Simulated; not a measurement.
# YB₂: the change of pressure with volume scale

Results calculated with an electronic-structure code, not measured. Periodic Kohn-Sham DFT of a crystal at fixed atoms, scaled to volume_scale times the given cell; pressure positive in compression, energy less spherical unpolarised free atoms, largest_vzz the field gradient of largest size among the nuclei.

The cell before it is scaled or strained (space group P6/mmm, No. 191):
```
CELL_PARAMETERS angstrom
3.30420 0.00000 0.00000
-1.65210 2.86150 0.00000
0.00000 0.00000 3.84650
ATOMIC_POSITIONS crystal
Y 0.00000 0.00000 0.00000
B 0.33333 0.66667 0.50000
B 0.66667 0.33333 0.50000
```

Settings of every row: method frozen-core PAW; functional PBEsol; relativity scalar; k mesh 11x11x9; filling fermi-dirac; smearing width 0.03 eV; wave cutoff 420 eV; paw set soft_2.

Atom start moment: 0 on all atoms.

Limits: PAW files made with PBE; no gap: field gradients move with the k mesh.

```csv
row,volume scale,V (Å³/atom),pressure (GPa),largest V_zz (1e21 V/m^2)
1,0.94,11.395,6.972,0.672
2,0.98,11.88,-0.721,0.895
3,1,12.123,?,?
4,1.01,12.244,-5.568,1.036
5,1.04,12.608,-9.747,1.158
```

Question: what pressure should row 3 give?

Worked fit of pressure. Take u = (V_r/V)^(2/3) − 1 with V_r = 12.062 Å³ an atom, which is twice the finite (Eulerian) strain; such expansions in the strain, on which the Birch-Murnaghan equation of state is built, carry the rest volume and the bulk modulus. The shown rows have u = 0.03865, 0.01019, -0.00993, -0.02908. Least squares give pressure = −3.2364 + 241.124 × u + 594.52 × u² GPa; a straight line predicts inner rows, each left out in turn, worse (root mean square 0.43 against 0.0085 GPa). The rows lie off it by 0.001, -0.003, 0.004, -0.001. The pressure vanishes at u = 0.0130, or V = 11.83 Å³ an atom, and there the bulk modulus at fixed shape and fractions is B = −V dP/dV = (2/3)(1 + u) dP/du = 173 GPa. Letting shape and atoms relax would as a rule lower it, by much in layered, chain or molecular crystals. The withheld row has u = -0.00336, so the fit gives −3.2364 + 241.124 × (-0.00336) + 594.52 × (-0.00336)² = -4.040 GPa.

The calculation gave -4.032 GPa. The fit lies 0.008 GPa (0.048 % of the column's range) below it; its largest miss of a shown row is 0.004 GPa.

The other values of row 3: largest V_zz 0.992 1e21 V/m^2.

Cost: 5 timed runs behind this (inputs of 3 atoms) needed 3.5 to 19 s of wall time each (median 3.8 s), on one thread of Arm Neoverse V1. Launch command: `dft run input.yaml --threads 1 --pin off --max-ram 4096MiB --backend cpu --events-out ev --progress --plain --runs-dir out`. The hosts were shared, so the times are rough. The program was a development build.
